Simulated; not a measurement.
**LiBr under changes of volume**

One of the cells (20.812 Å³/atom); the others are scaled copies at fixed shape and fractional positions:

```xyz
2
Lattice="0.0000 2.7506 2.7506 2.7506 0.0000 2.7506 2.7506 2.7506 0.0000" Properties=species:S:1:pos:R:3 pbc="T T T"
Br    2.7506    2.7506    2.7506
Li    0.0000    0.0000    0.0000
```

- Program: an electronic-structure code
- Functional: HSE06
- Potentials or basis: built-in PAW
- Cutoff: 420 eV (not typed: the program's choice for these potentials)
- k mesh: 6 × 6 × 6
- Occupations: fermi-dirac, width 0.05 eV
- Spin: no spin polarisation

```csv
volume (Å³/atom),energy over the lowest point (meV/atom),pressure (GPa),gap on the mesh (eV)
19.563,3.91,1.4,6.46
19.979,1.14,0.7,6.35
20.395,0.00,0.1,6.25
20.812,0.35,-0.4,6.16
21.228,?,?,?
21.644,4.82,-1.3,5.98
22.060,8.70,-1.7,5.90
```

What does the run at 21.228 Å³/atom give?

Energy over the lowest point 2.00 meV/atom; pressure -0.9 GPa; gap on the mesh 6.07 eV.

Worked out: A Birch-Murnaghan fit of order 3 (a polynomial in V^(-2/3)) to the other rows has its minimum at 20.50 Å³/atom with B0 = V·E''(V) = 27 GPa and B' = 4.5. It gives 2.00 meV/atom at 21.228 Å³/atom, against the run's 2.00, and -dE/dV = -0.9 GPa, against -0.9. A straight line through the other rows of the gap, of slope -4.64 eV per unit of ln V (its deformation potential), gives 6.07 eV, against the run's 6.07.

Energies are extrapolated to zero smearing.

Caveats: the PAW data sets come from PBE, with cores solved anew for the run's functional, which leaves a small shift of forces and pressure; the thresholds are loose for stress.

Spin-orbit coupling on Br is left out.

Timing: 7 timed runs behind this (HSE06 single point; inputs of 2 atoms) took 8.7 to 19 s of wall time each (median 12 s), on one NVIDIA H100 GPU, with 2 threads of AMD EPYC 7R13 (Zen 3). The hosts were shared with other jobs. The program was a development build.
